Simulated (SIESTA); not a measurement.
NbIr under changes of volume

One of the cells (15.998 Å³/atom); the others are scaled copies at fixed shape and fractional positions:

```
Ir Nb
1.0
     2.86922    0.00000    0.00000
     0.00000    2.86922    0.00000
     0.00000    0.00000    3.88657
Ir Nb
1 1
Cartesian
  0.0000 0.0000 0.0000
  1.4346 1.4346 1.9433
```

| Property | Result |
| --- | --- |
| Program | SIESTA 5.4.2 |
| Functional | PBE |
| Potentials or basis | PseudoDojo 0.4 standard (PBE files) |
| Basis | DZP (energy shift 0.003 Ry; two zetas on semicore shells) |
| Grid cutoff | 800 Ry |
| Energy shift | 0.003 Ry |
| k mesh | 9 × 9 × 7 |
| Occupations | fermi-dirac, width 0.05 eV |
| Spin | no spin polarisation |

| volume (Å³/atom) | energy over the lowest point (meV/atom) | pressure (GPa) |
| --- | --- | --- |
| 14.743 | 125.55 | 30.8 |
| 15.057 | ? | ? |
| 15.371 | 36.30 | 15.5 |
| 15.998 | 0.85 | 3.2 |
| 16.312 | 0.00 | -2.1 |
| 16.625 | 8.93 | -6.8 |

**Question.** What does the run at 15.057 Å³/atom give?

**Answer.** Energy over the lowest point 73.40 meV/atom; pressure 22.7 GPa.

Worked out: A Birch-Murnaghan fit of order 3 (a polynomial in V^(-2/3)) to the other rows has its minimum at 16.18 Å³/atom with B0 = V·E''(V) = 269 GPa and B' = 4.3 at fixed shape and positions, which overstates the stiffness. It gives 73.48 meV/atom at 15.057 Å³/atom, against the run's 73.40, and -dE/dV = 22.6 GPa, against 22.7.

Energies are extrapolated to zero smearing.

Caveats: short orbitals over semicore shells can move pressures by several GPa; the basis of atomic orbitals isn't converged, which shifts pressures, moduli and gaps.

Time and hardware: 6 timed runs behind this (PBE single point; inputs of 2 atoms) needed 95 s to 1.9 min of wall time each (median 1.7 min), on one thread of Arm Neoverse V1. Launch command of the longest: `siesta < NbIr.fdf > NbIr.out 2>&1`. The hosts were shared, so the times are rough.
